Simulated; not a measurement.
# Relaxing Na₂Cl

Theory: DFT PBE, scalar-relativistic, plane waves, PAW. Cutoff 420 eV, Γ-centred k mesh, Gaussian smearing, no spin polarisation in the final step.

The start is a database structure of Na₂Cl, space group P4/mmm (No. 123).

```xyz
6
Lattice="3.5561 0.0000 0.0000 0.0000 3.5561 0.0000 0.0000 0.0000 12.5926" Properties=species:S:1:pos:R:3 pbc="T T T"
Na    0.0000    0.0000    2.8573
Na    0.0000    0.0000    9.7353
Na    0.0000    0.0000    6.2963
Na    1.7780    1.7780    0.0000
Cl    1.7780    1.7780    4.5230
Cl    1.7780    1.7780    8.0696
```

Steps on the 10×10×4 mesh (6 atoms). 5 of 5 steps are shown, and the free energy counts from the last. Trial steps that were taken back and renewals of the plane-wave basis can be among the rows.

```tsv
step	ΔF (meV/atom)	V (Å³/atom)	P (GPa)	largest force component (eV/Å)
1	4.3	26.54	0.11	0.080
2	2.5	26.62	0.13	0.061
3	0.8	27.07	0.13	0.020
4	0.0	27.16	0.00	0.005
5	0.0	27.16	0.00	0.005
```

A final relaxation ran on a 10×10×4 mesh. The relaxed crystal, P4/mmm (No. 123):

Space group P4/mmm (No. 123). a = 3.528 Å, b = 3.528 Å, c = 13.091 Å, α = 90.00°, β = 90.00°, γ = 90.00°
```tsv
atom	site	symmetry	x	y	z
Na	2g	4mm	0.0000	0.0000	0.2367
Na	1b	4/mmm	0.0000	0.0000	0.5000
Na	1c	4/mmm	0.5000	0.5000	0.0000
Cl	2h	4mm	0.5000	0.5000	0.3650
```

```json
{"Volume per atom": "27.16 Å³", "Density": "1.66 g/cm³", "Energy over the elements": "-1.09 eV/atom", "Gap on the 10×10×4 mesh": "0 eV (a metal)"}
```

The zero of energy is the elements' standard structures at the same level (Cl₂ as a molecule); no fitted shifts are applied.

The final run used a 10×10×4 mesh on its 6-atom cell and 0.10 eV smearing. The k mesh leaves about 4 meV/atom of noise in metals.

A structure relaxed within its symmetry needn't be a true minimum.

Cost: 2 runs of about 1.2 core-minutes in all, on Arm Neoverse V2 (shared hosts).